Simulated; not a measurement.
# LuPd3: single run

Launch command:

```bash
dft run input.yaml --threads 1 --pin off --max-ram 2560MiB --backend cpu --events-out ev --progress --plain --runs-dir out
```

The input file (plane waves):

```yaml
crystal:
  lattice:
    - [4.068234, 0.0, 0.0]
    - [0.0, 4.068234, 0.0]
    - [0.0, 0.0, 4.068234]
  atoms:
    - { symbol: Lu, position: [0.0, 0.0, 0.0] }
    - { symbol: Pd, position: [0.0, 0.5, 0.5] }
    - { symbol: Pd, position: [0.5, 0.0, 0.5] }
    - { symbol: Pd, position: [0.5, 0.5, 0.0] }
  symmetry: { detect: false }
kpoints:
  mp_grid: { grid: [5, 5, 5], shift: [0.5, 0.5, 0.5] }
magnetization:
  spin_polarized: false
scf:
  occupations: { method: fermi_dirac, width: 0.0196 }
hamiltonian:
  pseudopotentials: { kind: paw }
  xc: rpbe
basis:
  ecutwfc: 500
output:
  forces: true
  stress: true
  eigenvalues: true
  write_density: true
  write_potential: true
  elf: true
  volumetric_format: npy
```

Origin of the cell: a database entry, scaled a little.

Output (shortened):

```
Pseudopotentials: kind: paw
Pseudopotential: Lu, paw, valence charge 25, recommended cutoff 420 eV (normal), Lu.paw
Pseudopotential: Pd, paw, valence charge 18, recommended cutoff 420 eV (normal), Pd.paw
Functional definition: RPBE
  exchange = rpbe_x(kappa = kappa, mu = beta*pi^2/3)
  correlation = pbe_c(beta = beta)
Crystal: 4 atoms, lattice volume = 67.331 Å³
Basis set: ecut = 500 eV, 1743 PW (Γ), exchange–correlation on 60×60×60 points (8 copies of the dense FFT grid, shifted against one another)
Bands: 48, of which v1, the nominal top of the filled ones, is band 40 counted from 1 (39 counted from 0)
Symmetry: 1 space group operations
k-points: 63 of 125 (time reversal used)
[… 5 lines left out …]
Initial density: superposition of atomic densities (neutral atoms: chi_scale 0, normalization atom), corrected by the library's trained network
Functional: x = rpbe, c = pbe(β = 0.066725)
SCF iter   1: F=—  HF=-35689.830347 eV  Δρ=1.11e-2  dr2=8.55e-2
SCF iter   2: F=—  HF=-35689.810997 eV  Δρ=4.72e-3  dr2=1.54e-2  defer=167
SCF iter   3: F=—  HF=-35689.808607 eV  Δρ=9.58e-4  dr2=4.89e-4  defer=167
SCF iter   4: F=—  HF=-35689.808670 eV  Δρ=4.61e-4  dr2=9.88e-5  defer=167
SCF iter   5: F=—  HF=-35689.808540 eV  Δρ=1.94e-4  dr2=3.44e-5  defer=167
SCF iter   6: F=—  HF=-35689.808636 eV  Δρ=8.76e-5  dr2=4.38e-6  defer=167
SCF iter   7: F=—  HF=-35689.808635 eV  Δρ=1.25e-5  dr2=1.07e-7  defer=167
SCF iter   8: F=-35689.808635 eV  HF=-35689.808635 eV  Δρ=4.74e-6  dr2=1.56e-8
SCF 1 converged in 8 iterations: F = -35689.808635 eV  dr2 = 1.56e-8
SCF converged after 8 iterations
Free energy (F): -35689.808635 eV
Harris-Foulkes:  -35689.808635 eV  (|F-HF|=1.25e-8)
Internal energy: -35689.803534 eV  (E = F + TS)
E sigma→0 (E₀):  -35689.806084 eV
Entropy (-TS):   -0.005101 eV (-1.275 meV/atom)
Fermi energy:    19.079479 eV
--- Per-component energies (eV) ---
  E_band       = -303.474110
  E_kinetic    = 1969.251144
  E_local      = -11408.032193  (includes V_loc(G=0)·N_el)
  E_nonlocal   = 1223.142728
  E_hartree    = 4723.831969
  E_xc         = -728.837953
  E_vxc        = -897.697562  (∫ρ·V_xc dr)
  E_paw        = -18661.946253  (= ΣΔE_a)
  E_vpaw       = -637.810683  (= ΣTr[D̂ρ^β])
  E_aug_tail   = 0.000324  (compensation charges beyond the density's cutoff)
  E_ewald      = -12806.725118
  E_core_change = -0.488182  (= ΣΔE_core)
  E_smearing   = -0.005101  (= −TS)
  Σ components = -35689.808635   (vs F -35689.808635, Δ=0.00e0)
--- Forces (eV/Å), atoms counted from 1 ---
  atom   1  Lu    -0.000000    -0.000000     0.000000
  atom   2  Pd    -0.000000     0.000000    -0.000000
  atom   3  Pd     0.000000    -0.000000     0.000000
  atom   4  Pd     0.000000    -0.000000    -0.000000
  max |Σ_I F_I| component: 1.92e-7 eV/Å
--- Stress (GPa, compression-positive) ---
        6.359851      -0.000003       0.000000
       -0.000003       6.359850       0.000002
        0.000000       0.000002       6.359852
  P = ⅓ Tr σ = 6.3599 GPa (63.599 kbar)
```

Caveats: forces of this functional can be a tenth off on datasets made under PBE; no moments, though an odd count or open d shells may carry them; no spin-orbit coupling, though heavy elements are present; the k mesh is coarse if the cell is a metal.

Time: 16 s on 1 thread of Intel(R) Xeon(R) 6975P-C (Granite Rapids), with other jobs on the host, peak memory 0.47 GiB, from the program's own first density.
